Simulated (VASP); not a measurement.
# Cu2O (Cuprite) (Pn-3m) in VASP: a series of runs, part 2 of 2

VASP 6.6.1. Earlier steps stand in the parts before.

### 4 Relaxation of cell and atoms, vdW-DF2

INCAR

```
SYSTEM = Cu2O
  AGGAC = 0.0
  ALGO = Normal
  EDIFF = 1E-7
  EDIFFG = -0.02
  ENCUT = 600
  GGA = ML
  IBRION = 2
  ISIF = 3
  ISMEAR = -1
  LASPH = .TRUE.
  LCHARG = .FALSE.
  LREAL = .FALSE.
  LUSE_VDW = .TRUE.
  LWAVE = .FALSE.
  NELM = 80
  NSW = 60
  PREC = Accurate
  SIGMA = 0.05
  ZAB_VDW = -1.8867
```

KPOINTS

```
k-points
0
G
  6 6 6
  0 0 0
```

POSCAR

```
Cu2O
1.0
    4.2600000000      0.0000000000      0.0000000000
    0.0000000000      4.2600000000      0.0000000000
    0.0000000000      0.0000000000      4.2600000000
Cu O
4 2
Direct
    0.7500000000      0.2500000000      0.7500000000
    0.7500000000      0.7500000000      0.2500000000
    0.2500000000      0.7500000000      0.7500000000
    0.2500000000      0.2500000000      0.2500000000
    0.5000000000      0.5000000000      0.5000000000
    0.0000000000      0.0000000000      0.0000000000
```

Started as:

```sh
$ cat potpaw_PBE.64/Cu/POTCAR potpaw_PBE.64/O/POTCAR > POTCAR
$ mpirun -np 1 vasp_std > vasp.out
```

It took 6.7 min on 1 thread of Intel Xeon Platinum 8375C at 2.90GHz (Ice Lake), shared host; peak memory 0.49 GiB.

The run converged. Its results:

```yaml
Free_energy: -11.8516 eV
Relaxed_volume: 14.36 Å³/atom
Relaxed_cell: a = 4.417 Å, b = 4.417 Å, c = 4.417 Å, α = 90.00°, β = 90.00°, γ = 90.00°
Space_group_after_relaxing_to_0.05_Å: Pn-3m (No. 224)
Energy_gained_by_relaxing: 54.7 meV/atom
Ionic_steps: 3
Pressure_after_relaxing: 0.0 GPa
Band_gap_on_the_k_mesh: 0.50 eV, direct
```

Step by step:
```
step  energy change (eV)  largest force (eV/Å)  pressure (GPa)  volume (Å³)
   1              0.0000                0.0000           13.11        77.31
   2             -0.2900                0.0000           -3.37        89.71
   3             -0.3283                0.0000            0.05        86.16
```

Final structure:
```xyz
6
Lattice="4.4168 0.0000 0.0000 0.0000 4.4168 0.0000 0.0000 0.0000 4.4168" Properties=species:S:1:pos:R:3 pbc="T T T"
Cu    3.3126    1.1042    3.3126
Cu    3.3126    3.3126    1.1042
Cu    1.1042    3.3126    3.3126
Cu    1.1042    1.1042    1.1042
O     2.2084    2.2084    2.2084
O     0.0000    0.0000    0.0000
```

Levels at points of the mesh, in eV from the valence-band top:
```csv
k point,band 26,band 27,band 28,band 29,band 30,band 31
"(0.00, 0.00, 0.00)",0.00,0.00,0.00,0.50,1.90,1.90
"(0.50, 0.00, 0.00)",-0.99,-0.32,-0.32,2.21,2.21,4.53
"(0.50, 0.50, 0.00)",-1.00,-0.54,-0.54,2.10,2.10,3.83
"(0.50, 0.50, 0.50)",-0.49,-0.49,-0.49,2.90,2.90,2.90
```

Caveat: the PAW data sets were made with another functional, which shifts forces and pressure a little; the volume moved by +11 % from the deposited cell, more than functionals usually miss. Zero-point motion and thermal expansion aren't in these numbers.

### 5 Relaxation of cell and atoms, rev-vdW-DF2

INCAR

```
  AGGAC = 0.0
  ALGO = Normal
  EDIFF = 1E-6
  EDIFFG = -0.02
  ENCUT = 600
  GGA = MK
  IBRION = 2
  ISIF = 3
  ISMEAR = -1
  LASPH = True
  LCHARG = False
  LREAL = False
  LUSE_VDW = True
  LWAVE = False
  NELM = 80
  NSW = 40
  PARAM1 = 0.1234
  PARAM2 = 0.711357
  PREC = Accurate
  SIGMA = 0.05
  ZAB_VDW = -1.8867
```

KPOINTS

```
k-points
0
Gamma
  6 6 6
```

POSCAR is that of step 4.

Started as:

```sh
$ cat potpaw_PBE.64/Cu/POTCAR potpaw_PBE.64/O/POTCAR > POTCAR
$ mpirun -np 1 vasp_std > vasp.out
```

It took 5.1 min on 1 thread of Intel Xeon Platinum 8375C at 2.90GHz (Ice Lake), shared host; peak memory 0.49 GiB.

It converged, with:

```yaml
Free_energy: -14.6416 eV
Relaxed_volume: 13.04 Å³/atom
Relaxed_cell: a = 4.277 Å, b = 4.277 Å, c = 4.277 Å, α = 90.00°, β = 90.00°, γ = 90.00°
Space_group_after_relaxing_to_0.05_Å: Pn-3m (No. 224)
Energy_gained_by_relaxing: 0.7 meV/atom
Ionic_steps: 3
Pressure_after_relaxing: 0.0 GPa
Band_gap_on_the_k_mesh: 0.56 eV, direct
```

Step by step:
```csv
step,energy change (eV),largest force (eV/Å),pressure (GPa),volume (Å³)
1,0.0000,0.0000,1.53,77.31
2,-0.0035,0.0000,-0.65,78.69
3,-0.0043,0.0000,0.00,78.25
```

Final structure:
```
Cu O
1.0
     4.27718    0.00000    0.00000
     0.00000    4.27718    0.00000
     0.00000    0.00000    4.27718
Cu O
4 2
Direct
  0.75000 0.25000 0.75000
  0.75000 0.75000 0.25000
  0.25000 0.75000 0.75000
  0.25000 0.25000 0.25000
  0.50000 0.50000 0.50000
  0.00000 0.00000 0.00000
```

Levels at points of the mesh, in eV from the valence-band top:
```tsv
k point	band 25	band 26	band 27	band 28	band 29	band 30	band 31	band 32
(0.00, 0.00, 0.00)	-1.54	0.00	0.00	0.00	0.56	1.35	1.35	7.88
(0.50, 0.00, 0.00)	-1.16	-1.16	-0.39	-0.39	2.29	2.29	4.29	4.29
(0.50, 0.50, 0.00)	-1.18	-1.18	-0.64	-0.64	1.97	1.97	3.88	3.88
(0.50, 0.50, 0.50)	-0.97	-0.56	-0.56	-0.56	2.54	2.54	2.54	4.87
```

Caveat: the PAW data sets were made with another functional, which shifts forces and pressure a little.

### 6 Relaxation of cell and atoms, vdW-DF

INCAR

```
SYSTEM = Cu2O
AGGAC = 0.0
ALGO = Fast
EDIFF = 1E-6
EDIFFG = -0.01
ENCUT = 600
GGA = RE
IBRION = 2
ISIF = 3
ISMEAR = -1
LASPH = .TRUE.
LCHARG = .FALSE.
LREAL = .FALSE.
LUSE_VDW = .TRUE.
LWAVE = .FALSE.
NELM = 80
NSW = 60
PREC = Accurate
SIGMA = 0.05
```

KPOINTS

```
k-points
0
G
  6 6 6
  0 0 0
```

POSCAR is that of step 5.

Potentials or basis: VASP PAW PBE potentials, release 64 (Cu, O).

Started as:

```sh
$ cat potpaw_PBE.64/Cu/POTCAR potpaw_PBE.64/O/POTCAR > POTCAR
$ mpirun -np 1 vasp_std > vasp.out
```

Wall time 9.7 min (1 thread of Intel Xeon Platinum 8375C at 2.90GHz (Ice Lake), shared host); peak memory 0.5 GiB.

Results (log left out):

- Free energy: -9.5081 eV
- Relaxed volume: 14.06 Å³/atom
- Relaxed cell: a = 4.386 Å, b = 4.386 Å, c = 4.386 Å, α = 90.00°, β = 90.00°, γ = 90.00°
- Space group after relaxing (to 0.05 Å): Pn-3m (No. 224)
- Energy gained by relaxing: 34.1 meV/atom
- Ionic steps: 4
- Pressure after relaxing: 0.0 GPa
- Band gap on the k mesh: 0.49 eV, direct

The path:
| step | energy change (eV) | largest force (eV/Å) | pressure (GPa) | volume (Å³) |
| --- | --- | --- | --- | --- |
| 1 | 0.0000 | 0.0000 | 10.06 | 77.31 |
| 2 | -0.1866 | 0.0000 | -1.68 | 86.72 |
| 3 | -0.2047 | 0.0000 | -0.13 | 84.52 |
| 4 | -0.2048 | 0.0000 | 0.03 | 84.37 |

Final structure:
```yaml
crystal:
  lattice:
    - [4.38599, 0.00000, 0.00000]
    - [0.00000, 4.38599, 0.00000]
    - [0.00000, 0.00000, 4.38599]
  atoms:
    - { symbol: Cu, position: [0.75000, 0.25000, 0.75000] }
    - { symbol: Cu, position: [0.75000, 0.75000, 0.25000] }
    - { symbol: Cu, position: [0.25000, 0.75000, 0.75000] }
    - { symbol: Cu, position: [0.25000, 0.25000, 0.25000] }
    - { symbol: O, position: [0.50000, 0.50000, 0.50000] }
    - { symbol: O, position: [0.00000, 0.00000, 0.00000] }
```

Levels at points of the mesh, in eV from the valence-band top:
```
           k point  band 26  band 27  band 28  band 29  band 30  band 31
(0.00, 0.00, 0.00)     0.00     0.00     0.00     0.49     1.74     1.74
(0.50, 0.00, 0.00)    -1.04    -0.33    -0.33     2.20     2.20     4.44
(0.50, 0.50, 0.00)    -1.05    -0.56    -0.56     2.06     2.06     3.82
(0.50, 0.50, 0.50)    -0.51    -0.51    -0.51     2.79     2.79     2.79
```

Caveat: the PAW data sets were made with another functional, which shifts forces and pressure a little. Zero-point motion and thermal expansion aren't in these numbers.

### 7 Overview

| task | level | cell | cutoff (eV) | smearing | gap on the mesh (eV) | pressure (GPa) | relaxed volume (Å³/atom) |
| --- | --- | --- | --- | --- | --- | --- | --- |
| relaxation of cell and atoms | PBEsol+D3(BJ) | relaxed | 600 | fermi-dirac 0.05 eV | 0.62 | 0.0 | 12.29 |
| single point | PBE | as given | 520 | gaussian 0.013 eV | 0.54 | 4.0 | - |
| relaxation of cell and atoms | vdW-DF2 | relaxed | 600 | fermi-dirac 0.05 eV | 0.50 | 0.0 | 14.36 |
| relaxation of cell and atoms | rev-vdW-DF2 | relaxed | 600 | fermi-dirac 0.05 eV | 0.56 | 0.0 | 13.04 |
| relaxation of cell and atoms | vdW-DF | relaxed | 600 | fermi-dirac 0.05 eV | 0.49 | 0.0 | 14.06 |

Alike in all rows: potentials or basis VASP PAW PBE potentials, release 64 (Cu, O); no spin polarisation; k mesh 6 × 6 × 6.

Caveats: the PAW data sets were made with another functional, which shifts forces and pressure a little (some runs); the volume moved by +11 % from the deposited cell, more than functionals usually miss (some runs).

Total energies depend on the potentials used, so only differences within one code and one set of settings carry meaning.

### 8 Against experiment

Step 3. A measured gap of Cu2O is 2.17 eV (direct; quoted in “Importance of surface oxygen vacancies for ultrafast hot carrier relaxation and transport in Cu2O”, 2021, arxiv:2103.03167); the calculated 0.54 eV misses it by -1.63 eV. So large a miss can be the level of theory's own, or it may mean another phase, state or a wrong row. The value is that of PBE on a finite k mesh, which can miss the band edges, without temperature or zero-point motion. Semilocal functionals fall short of measured gaps as a rule.
